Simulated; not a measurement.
Working through a reaction energy of KCaF3 from KF and CaF2

Program: the Python package of the program (0.2.0).

Notebook, run cell by cell (the value of a cell's last expression is shown):

**Cell 1**
```python
from collections import Counter
import warnings

import dft as az
import numpy as np
```

**Cell 2**
```python
PHASES = {
    'KCaF3 Pm-3m': (
        [(4.48173, 0.0, 0.0), (0.0, 4.48173, 0.0), (0.0, 0.0, 4.48173)],
        [
            ('K', (0.5, 0.5, 0.5)),
            ('Ca', (0.0, 0.0, 0.0)),
            ('F', (0.0, 0.5, 0.0)),
            ('F', (0.0, 0.0, 0.5)),
            ('F', (0.5, 0.0, 0.0)),
        ],
    ),
    'KF Fm-3m': (
        [(0.0, 2.67185, 2.67185), (2.67185, 0.0, 2.67185), (2.67185, 2.67185, 0.0)],
        [
            ('K', (0.0, 0.0, 0.0)),
            ('F', (0.5, 0.5, 0.5)),
        ],
    ),
    'CaF2 Fm-3m': (
        [(0.0, 2.731, 2.731), (2.731, 0.0, 2.731), (2.731, 2.731, 0.0)],
        [
            ('Ca', (0.0, 0.0, 0.0)),
            ('F', (0.25, 0.25, 0.25)),
            ('F', (0.75, 0.75, 0.75)),
        ],
    ),
}
```

**Cell 3**
```python
def build(vectors, sites):
    crystal = az.Crystal(lattice=az.Lattice.of(vectors))
    for symbol, position in sites:
        crystal = crystal.atom(symbol, position)
    return crystal


def ground_state(name, crystal):
    calc = (
        crystal.calculation()
        .functional('LDA')
        .basis(500)
        .kpoints(spacing=0.44)
        .occupations('fixed')
        .stress()
    )
    calc = calc.relax(force_tolerance=0.03, cell=True)
    return calc.run(threads=1, backend='cpu')
```

**Cell 4**
```python
def counts(outcome):
    return Counter(site.symbol for site in outcome.lattice.sites)
```

**Cell 5**
```python
def volume_per_atom(outcome):
    return abs(np.linalg.det(outcome.lattice.cell_ang)) / len(outcome.lattice.sites)
```

**Cell 6**
```python
warnings.simplefilter('ignore')
```

**Cell 7**
```python
phases = {name: build(*cell) for name, cell in PHASES.items()}
```

**Cell 8**
```python
done = {name: ground_state(name, crystal) for name, crystal in phases.items()}
```

**Cell 9**
```python
# balance the reaction cell by cell
elements = sorted(counts(done['KCaF3 Pm-3m']))
matrix = np.array([[counts(done[name])[e] for name in ('KF Fm-3m', 'CaF2 Fm-3m')] for e in elements], float)
x = np.linalg.lstsq(matrix, [counts(done['KCaF3 Pm-3m'])[e] for e in elements], rcond=None)[0]
energy = done['KCaF3 Pm-3m'].report['energy_sigma0_ev'] - sum(k * done[name].report['energy_sigma0_ev'] for k, name in zip(x, ('KF Fm-3m', 'CaF2 Fm-3m')))
n = len(done['KCaF3 Pm-3m'].lattice.sites)
before = sum(k * len(done[name].lattice.sites) * volume_per_atom(done[name]) for k, name in zip(x, ('KF Fm-3m', 'CaF2 Fm-3m'))) / n
print(f'{x[0]:.3f} cells of KF Fm-3m + {x[1]:.3f} cells of CaF2 Fm-3m -> 1 cell of KCaF3 Pm-3m')
print(f'reaction energy {1000 * energy / n:+.1f} meV/atom ({96.4853 * energy / n:+.2f} kJ per mole of atoms)')
print(f'volume per atom {before:.3f} -> {volume_per_atom(done["KCaF3 Pm-3m"]):.3f} A^3')
```
Output:
```text
1.000 cells of KF Fm-3m + 1.000 cells of CaF2 Fm-3m -> 1 cell of KCaF3 Pm-3m
reaction energy +61.4 meV/atom (+5.93 kJ per mole of atoms)
volume per atom 14.438 -> 16.134 A^3
```

The reaction energy is +61.4 meV an atom, so the product lies above the reactants. The volume per atom goes from 14.438 to 16.134 Å³ (+11.7 %).

The cells come from databases of deposited and of computed structures, and not all need be stable phases. The reactants and the product are the structures named, not necessarily the lowest of each compound, so sign and change of volume hang on that choice. A semilocal functional's error on such energies is often 0.05 to 0.1 eV an atom, and 0.1 to 0.3 eV against gases such as O2 or F2. It ran for 8.5 s on 1 thread of Intel(R) Xeon(R) Platinum 8375C CPU @ 2.90GHz (Ice Lake), on a shared host, peak memory 0.44 GiB.
